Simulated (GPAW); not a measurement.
Runs of GPAW 26.7.0 on MoSe2. It takes space group P6_3/mmc (No. 194, hexagonal). Conventional cell: a = 3.288 Å, b = 3.288 Å, c = 12.900 Å, α = 90.00°, β = 90.00°, γ = 120.00°. Mo (site symmetry -6m2) is surrounded by 6 Se at 2.49 Å. Around Se (site symmetry 3m) lie 3 Mo at 2.49 Å. 

| task | level | potentials or basis | spin | cell | optimizer | fmax | max steps | target pressure | eigensolver | gap on the mesh (eV) | pressure (GPa) | largest force (eV/Å) |
| --- | --- | --- | --- | --- | --- | --- | --- | --- | --- | --- | --- | --- |
| relaxation of cell and atoms | revPBE+D3 | the program's PAW data sets (release 1.2.1) made for this functional, pw | off | relaxed to 10 GPa | BFGS | 0.02 eV/Å | 100 | 10 GPa | - | 0.34 | 10.0 | - |
| relaxation of cell and atoms | BLYP+D3 | PAW data sets generated in the run's folder for this functional, pw | off | relaxed to -1 GPa | LBFGS | 0.02 eV/Å | 60 | -1 GPa | davidson | (c) | -0.9 | 0.01 |
| band structure | AM05 | PAW data sets generated in the run's folder for this functional, pw | SOC, no magnetisation | as given | - | - | - | - | - | 0.84 | 2.8 | 0.67 |
| band structure | MS2 | GPAW PAW data sets (gpaw-data 1.2.1), pw | SOC, no magnetisation | as given | - | - | - | - | - | 0.90 | (a) | (b) |
| single point | TB-mBJ | GPAW PAW data sets for LDA (gpaw-data 1.2.1), pw | off | as given | - | - | - | - | - | 0.98 | - | - |

Alike in all rows: k mesh 6 × 6 × 2; cutoff (eV) 600; smearing fermi-dirac 0.05 eV.

Q: Estimate the missing entries.

A: (a) 4.7; (b) 0.81; (c) 0.91.

Caveats: the cell's inner coordinates are idealised or old, which leaves forces on the atoms (some runs); the real-space grid changes only in steps as the cell moves (some runs); spin-orbit coupling was added after a scalar SCF, so levels and gaps hold it while energy, forces, pressure and moments don't (some runs); this program's spin-orbit splittings come out too wide for heavy elements (some runs); the PAW data sets were made with another functional, which shifts forces and pressure a little (some runs); this functional lacks dispersion, which binds the layers, so the pressure and a relaxed spacing across them are unreliable (some runs); a model potential gives levels but no total energy (some runs).

A k mesh can miss the band edges, and rows without SOC leave out spin-orbit coupling on Mo, Se.

Runs at the PBE level aren't shown here.

Wall times with 6 atoms in the input: AM05 band structure, 4 min; TB-mBJ single point, 6.4 min; revPBE+D3 cell relaxation, 11 min; BLYP+D3 cell relaxation, 11 min; MS2 band structure, 12 min. They ran on one thread of Arm Neoverse V1. Each time covers all that its run computed. The hosts were shared with other jobs, which can slow a run.
